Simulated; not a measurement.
## MgSe: the effect of functional

The system is MgSe.

```xyz
2
Lattice="0.0000 2.7255 2.7255 2.7255 0.0000 2.7255 2.7255 2.7255 0.0000" Properties=species:S:1:pos:R:3 pbc="T T T"
Se    2.7255    2.7255    2.7255
Mg    0.0000    0.0000    0.0000
```

Alike in all runs:

| Item | Value |
| --- | --- |
| Program | unnamed code |
| Task | single point |
| Potentials or basis | all-electron PAW datasets made for the crystal |
| k mesh | 4 × 4 × 4 |
| Occupations | fermi-dirac, width 0.05 eV |
| Spin | no spin polarisation |

| functional | cutoff | gap on the mesh (eV) | pressure (GPa) |
| --- | --- | --- | --- |
| PBE | 160 eV (chosen from the basis error) | 1.79 | 2.4 |
| HSE06 | 200 eV (chosen from the basis error) | ? | ? |
| PBE0 | 200 eV (chosen from the basis error) | 3.38 | 0.9 |

Problem. What does the run with functional HSE06 give?

Solution. gap on the mesh 2.67 eV; pressure 0.9 GPa.

Caveats: all runs use coarse meshes.

A k mesh can miss the band edges.

The runs don't all hold the same shells in valence.

Wall time of the runs with 2 atoms in the input: PBE single point, 0.93 s; PBE0 single point, 5.7 s; HSE06 single point, 5.8 s. They ran on one thread of AMD EPYC 9R45 (Zen 5). This isn't a like-for-like benchmark. The hosts were shared, so the times are rough. The program was a development build.
